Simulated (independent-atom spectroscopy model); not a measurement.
## CaAsAu: photoelectron survey

Material: CaAsAu, density 7.705 g/cm³ (from a DFT-relaxed cell). Simulated survey. Each area is atoms × Dirac-Hartree-Slater cross section × dipole angular factor (unpolarised light) × TPP-2M mean free path, with flat transmission and tabulated elemental binding energies, so there are no chemical shifts. The TPP-2M gap parameter is set to 0, which shortens the paths if the solid is an insulator. At this photon energy non-dipole terms are ignored and TPP-2M is extrapolated. Listed are full shells bound by more than 14 eV, with kinetic energy above 150 eV and area above 1 % of the strongest (a doublet is listed only if both partners pass the cuts on binding and kinetic energy, and then whole if its stronger partner passes 1 %); Auger lines and the 2s levels of N, O and F are left out, and shallow levels are bands in real solids.

Conditions: photon energy 9251.7 eV, 54.7° between source and analyser.

Peaks as binding energy (eV) (assignment, relative intensity): 57.2 (Au 5p3/2, 5.2), 74.2 (Au 5p1/2, 3.3), 83.9 (Au 4f7/2, 1.9), 87.6 (Au 4f5/2, 1.5), 107.2 (Au 5s, 3.3), 141.2 (As 3p3/2, 2.8), 146.2 (As 3p1/2, 1.6), 204.7 (As 3s, 4.9), 335.1 (Au 4d5/2, 19.0), 346.2 (Ca 2p3/2, 1.3), 349.7 (Ca 2p1/2, 0.68), 353.2 (Au 4d3/2, 14.6), 438.4 (Ca 2s, 5.8), 546.3 (Au 4p3/2, 29.5), 642.7 (Au 4p1/2, 17.4), 762.1 (Au 4s, 15.1), 1323.6 (As 2p3/2, 18.4), 1359.1 (As 2p1/2, 10.2), 1527.0 (As 2s, 27.9), 2206.0 (Au 3d5/2, 77.2), 2291.0 (Au 3d3/2, 58.5), 2743.0 (Au 3p3/2, 100.0), 3148.0 (Au 3p1/2, 54.4), 3425.0 (Au 3s, 40.3), 4038.5 (Ca 1s, 53.4).
